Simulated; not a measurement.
# LiHF2: one contact scaled

One table from this session's results is given with a row withheld; the runs are named, their logs left out.

Program: an electronic-structure code. Level of theory: DFT LDA, with the methods named in each step. These are calculated values, not measurements.

4 further runs of the same task are left out: 3 that didn't finish, 1 set aside as unsound or not needed. Runs told in other sessions of the task aren't counted.

### The system as given

The structure is monoclinic, space group C2/m (No. 12). The conventional cell has a = 5.095 Å, b = 3.070 Å, c = 4.903 Å, α = 90.00°, β = 121.02°, γ = 90.00°. Around Li (site symmetry 2/m) lie 6 F at 2.00 to 2.04 Å. H (site symmetry 2/m) is surrounded by 2 F at 1.14 Å. Around F (site symmetry m) lie 1 H at 1.14 Å.

As a file:

```
Li H F
1.0
     2.54750   -1.53490    0.00000
     2.54750    1.53490    0.00000
    -2.52694    0.00000    4.20152
Li H F
1 1 2
Direct
  0.00000 0.00000 0.00000
  0.00000 0.00000 0.50000
  0.20980 0.20980 0.75070
  0.79020 0.79020 0.24930
```

Atoms are numbered in the order of the input: Li1, H2, F3, F4.

The first run:

input.yaml

```yaml
crystal:
  lattice:
    - [2.547496, -1.534899, 0.0]
    - [2.547496, 1.534899, 0.0]
    - [-2.526944, 0.0, 4.20152]
  atoms:
    - { symbol: Li, position: [0.0, 0.0, 0.0] }
    - { symbol: H, position: [0.0, 0.0, 0.5] }
    - { symbol: F, position: [0.209803, 0.209803, 0.750702] }
    - { symbol: F, position: [0.790197, 0.790197, 0.249298] }
kpoints:
  mp_grid: { grid: [8, 8, 5] }
scf:
  occupations: { method: fermi_dirac, width: 0.03 }
hamiltonian:
  xc: lda
  pseudopotentials: { kind: paw }
output:
  forces: true
  stress: true
  eigenvalues: true
  populations: true
  write_density: true
  write_potential: true
  elf: true
  volumetric_format: npy
```

Run with:

```console
$ dft run input.yaml --threads 1 --pin off --max-ram 3072MiB --backend cpu --events-out ev --progress --plain --runs-dir out
```

Steps of the session up to this table: Shortest bond scaled by 1, PAW; Shortest bond scaled by 1.05, PAW; Shortest bond scaled by 0.95, PAW; Shortest bond scaled by 0.75, PAW; Shortest bond scaled by 0.62, PAW; Shortest bond scaled by 0.62, PAW (source dft).

One table of the session follows, with a row left open; its other results are not shown here.

```
             method  length (Å)  F from the given length (eV/cell)  force along the bond (eV/Å)  pressure (GPa)  gap on the k mesh (eV)  largest force (eV/Å)
                PAW       0.707                              3.835                       33.462           38.84                    7.25                34.608
                PAW       0.855                                  ?                            ?               ?                       ?                     ?
                PAW       1.083                              0.022                        0.729           -2.29                    8.17                 0.929
                PAW       1.140                              0.000                        0.082           -3.72                    8.18                 0.214
                PAW       1.197                              0.008                       -0.315           -4.52                    8.08                 0.336
PAW (source dft)       0.707                                  –                       34.271           40.05                    7.21                35.456
```

Estimate the missing values for PAW, 0.855.

As computed: F from the given length (eV/cell): 0.947; force along the bond (eV/Å): 9.951; pressure (GPa): 12.78; gap on the k mesh (eV): 7.61; largest force (eV/Å): 10.751.

Run times: 6 timed runs behind this (inputs of 4 atoms) needed 0.89 to 4.1 s of wall time each (median 1.3 s), on one thread of AMD EPYC 9R45 (Zen 5). The hosts were shared, and the program was a development build.
